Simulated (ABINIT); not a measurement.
# ZnSe (Stilleite) in ABINIT: the effect of target pressure

ZnSe (Stilleite):

```
Se Zn
1.0
     0.00000    2.83380    2.83380
     2.83380    0.00000    2.83380
     2.83380    2.83380    0.00000
Se Zn
1 1
Direct
  0.75000 0.75000 0.75000
  0.00000 0.00000 0.00000
```

Alike in all runs:

- Program: ABINIT 10.8.3 (patched build)
- Task: relaxation of cell and atoms
- Functional: PBE
- Potentials or basis: JTH PAW PBE v2.0
- Cutoff: 599 eV
- k mesh: 8 × 8 × 8
- Occupations: fermi-dirac, width 0.05 eV
- Spin: no spin polarisation

Each run relaxes the cell or the atoms first.

```tsv
target pressure	relaxed volume (Å³/atom)	gap on the mesh (eV)
0 GPa	23.56	1.16
5 GPa	21.87	1.45
10 GPa	20.67	1.69
20 GPa	?	?
30 GPa	17.82	2.30
```

Question: What does the run with target pressure 20 GPa give?

Answer: Relaxed volume 19.00 Å³/atom; gap on the mesh 2.06 eV.

Worked out: In Murnaghan's law V^(-B') rises as a straight line in P. The other rows fit best with B' = 4.1, V0 = 23.57 Å³/atom and B0 = 57 GPa, which gives 18.98 Å³/atom at 20 GPa, against the run's 19.00. A parabola through the other rows of the gap on the mesh, of slope 0.0304 eV per GPa there, gives 2.07 eV, against the run's 2.06.

Caveats: the atomic spheres overlap (some runs); the volume moved by over 15 % (some runs).

A k mesh can miss the band edges.

Time and hardware: 5 timed runs behind this (PBE cell relaxation; inputs of 2 atoms) took 2 to 4.5 min of wall time each (median 3.3 min), on one thread of Arm Neoverse V2. Launch command: `abinit run.abi > log 2>&1`. The hosts were shared, so the times are rough.
